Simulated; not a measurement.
Density of states of a Ta₂Si cell (a random packing of atoms, relaxed), per eV and atom, broadened by Gaussian smearing of width 0.1 eV and averaged over bins of 0.2 eV, from 8 eV under the Fermi level at most up to where the solved bands end.

Method: DFT PBE, scalar-relativistic, plane waves, PAW.

Cutoff 420 eV; k points 6×5×7 on the computed 12-atom cell (Γ-centred); Gaussian smearing, width 0.10 eV; no spin polarisation.

```xyz
12
Lattice="6.1509 -0.0479 -0.1597 -0.0598 6.8528 0.4271 -0.1942 0.4895 4.8866" Properties=species:S:1:pos:R:3 pbc="T T T"
Ta    3.3827    5.2302    5.0323
Ta    4.5672    0.8287    4.2856
Ta    2.2699    2.4221    0.8551
Ta    0.3387    4.8518    0.4592
Ta    5.3247    2.3438    1.6690
Ta    1.5433    0.9228    3.7252
Ta    1.4770    4.5318    2.9486
Ta    3.1421    6.7765    2.1402
Si    4.9373    4.8659    2.6953
Si    0.6117    0.2342    1.3713
Si   -0.1121    2.9627    4.2935
Si    3.3495    2.8448    3.2965
```

```csv
E − E_F (eV),total,Ta 5d,Si 3p,Ta 6s,Si 3s
-7.95,0.295,0.076,0.038,0.031,0.143
-7.75,0.208,0.058,0.025,0.019,0.101
-7.55,0.325,0.090,0.039,0.033,0.154
-7.35,0.247,0.074,0.026,0.022,0.119
-7.15,0.150,0.044,0.016,0.012,0.074
-6.95,0.039,0.011,0.004,0.003,0.020
-6.75,0.000,0.000,0.000,0.000,0.000
-6.55,0.000,0.000,0.000,0.000,0.000
-6.35,0.019,0.003,0.007,0.007,0.001
-6.15,0.089,0.014,0.037,0.031,0.003
-5.95,0.210,0.043,0.084,0.064,0.009
-5.75,0.279,0.066,0.109,0.077,0.015
-5.55,0.351,0.095,0.137,0.086,0.020
-5.35,0.300,0.089,0.119,0.066,0.016
-5.15,0.352,0.111,0.138,0.075,0.016
-4.95,0.421,0.143,0.160,0.086,0.018
-4.75,0.369,0.137,0.139,0.068,0.013
-4.55,0.397,0.157,0.149,0.066,0.013
-4.35,0.491,0.205,0.186,0.070,0.015
-4.15,0.484,0.213,0.179,0.065,0.013
-3.95,0.488,0.233,0.166,0.063,0.013
-3.75,0.537,0.268,0.179,0.062,0.015
-3.55,0.596,0.317,0.196,0.056,0.014
-3.35,0.592,0.333,0.184,0.048,0.013
-3.15,0.699,0.415,0.197,0.055,0.013
-2.95,0.697,0.429,0.185,0.054,0.011
-2.75,0.810,0.518,0.201,0.058,0.012
-2.55,0.733,0.488,0.166,0.049,0.010
-2.35,0.764,0.538,0.144,0.049,0.013
-2.15,0.788,0.571,0.138,0.044,0.012
-1.95,0.769,0.577,0.118,0.041,0.009
-1.75,0.820,0.641,0.102,0.042,0.009
-1.55,0.939,0.746,0.109,0.042,0.011
-1.35,0.946,0.753,0.106,0.041,0.012
-1.15,1.025,0.819,0.111,0.041,0.014
-0.95,1.061,0.848,0.109,0.043,0.014
-0.75,1.041,0.829,0.101,0.043,0.014
-0.55,1.026,0.817,0.092,0.042,0.016
-0.35,0.953,0.752,0.085,0.041,0.018
-0.15,0.776,0.607,0.077,0.030,0.015
0.05,0.540,0.432,0.049,0.019,0.010
0.25,0.613,0.494,0.055,0.022,0.011
0.45,0.590,0.470,0.058,0.020,0.010
0.65,0.482,0.391,0.043,0.015,0.008
0.85,0.577,0.471,0.050,0.017,0.012
1.05,0.599,0.494,0.047,0.017,0.013
```

The columns after the total are the largest Löwdin projections on the valence shells of the potentials, so they needn't add up, and the weight of a shell that a potential lacks goes to other orbitals. The cell has no gap on the mesh.

Spin-orbit coupling is left out, which matters for the bands of heavy elements.

Cost: 2 runs of about 12 core-minutes in all (earlier runs that led there not counted), on Intel Xeon Processor @ 2.50GHz (Skylake/Cascade Lake) (shared hosts).